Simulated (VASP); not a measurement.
Input of a VASP 6.6.1 run:

Contents of INCAR:

```
SYSTEM = CsH
ALGO = Fast
EDIFF = 1E-6
ENCUT = 520
GGA = PE
ISIF = 2
ISMEAR = 0
LASPH = .TRUE.
LCHARG = .FALSE.
LREAL = .FALSE.
LWAVE = .FALSE.
NBANDS = 12
NELM = 100
PREC = Accurate
SIGMA = 0.01
```

KPOINTS

```
k-points
0
G
  5 5 5
  0 0 0
```

Contents of POSCAR:

```
CsH
1.0
    3.8537957128      0.0000000000      0.0000000000
    0.0000000000      3.8537957128      0.0000000000
    0.0000000000      0.0000000000      3.8537957128
Cs H
1 1
Direct
    0.0000000000      0.0000000000      0.0000000000
    0.5000000000      0.5000000000      0.5000000000
```

Potentials or basis: VASP PAW PBE potentials, release 64 (Cs_sv, H).

Command:

```sh
$ cat potpaw_PBE.64/Cs_sv/POTCAR potpaw_PBE.64/H/POTCAR > POTCAR
$ mpirun -np 1 vasp_std > vasp.out
```

(1) What does it give for the band gap on the k mesh?

(2) What does it give for the pressure?

Answers

(1) 3.25 eV, indirect (least direct gap 3.37 eV).

(2) 0.1 GPa.

Caveat: spin-orbit coupling is left out, which moves the levels of the heavy elements; an odd mesh through Γ misses points on the zone boundary, where band edges often lie.

Cost: the PBE single point behind this (2 atoms in its input) took 4.4 s on one MPI rank of AMD EPYC 9R45 (Zen 5). The host was shared with other jobs, which can slow a run.
